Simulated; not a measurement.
Input of a run:

The input input.yaml:

```yaml
crystal:
  lattice:
    - [2.83, 0.0, 0.0]
    - [0.0, 2.83, 0.0]
    - [0.0, 0.0, 3.66]
  atoms:
    - { symbol: Pt, position: [0.5, 0.5, 0.5] }
    - { symbol: Mn, position: [0.0, 0.0, 0.0], spin: 4.0 }
hamiltonian:
  xc: pbesol
  pseudopotentials: { kind: paw }
  dispersion: d4
magnetization:
  spin_polarized: true
kpoints:
  mp_grid: { grid: [9, 9, 7] }
scf:
  occupations: { method: fermi_dirac, width: 0.05 }
output:
  forces: true
  stress: true
  eigenvalues: true
  write_density: true
  write_potential: true
  elf: true
  volumetric_format: npy
relax:
  f_tol: 0.01
  max_steps: 40
  cell: { stress_tol: 0.05 }
```

Potentials or basis: built-in PAW.

Run with:

```sh
$ dft run input.yaml --threads 2 --pin off --max-ram 5632MiB --backend cpu --events-out ev --progress --plain --runs-dir out
```

Estimate the net moment.

4.29 μB per cell.

Predict the space group after relaxing (to 0.05 Å).

P4/mmm (No. 123).

Predict the relaxed volume.

14.21 Å³/atom.

The path:
```csv
step,energy change (eV),largest force (eV/Å),volume (Å³)
1,0.0000,0.0000,29.31
2,-0.0261,0.0000,27.53
3,-0.0342,0.0000,28.18
4,-0.0360,0.0000,28.24
5,-0.0432,0.0000,28.44
6,-0.0438,0.0000,28.43
7,-0.0440,0.0000,28.41
8,-0.0436,0.0000,28.41
```

Caveat: the plane-wave basis is chosen anew once the cell has moved, so the energies of steps on either side of that aren't comparable; pairwise dispersion overbinds metals, which lowers pressure and volume; the PAW data sets come from PBE, with cores solved anew for the run's functional, which leaves a small shift of forces and pressure. The run has no spin-orbit coupling, so splittings on Pt are missing.

Run time: the PBEsol+D4 cell relaxation behind this (2 atoms in its input) needed 83 s of wall time on 2 threads of AMD EPYC (Zen 3), with a peak memory of 0.4 GiB. The host was shared, and the program was a development build.
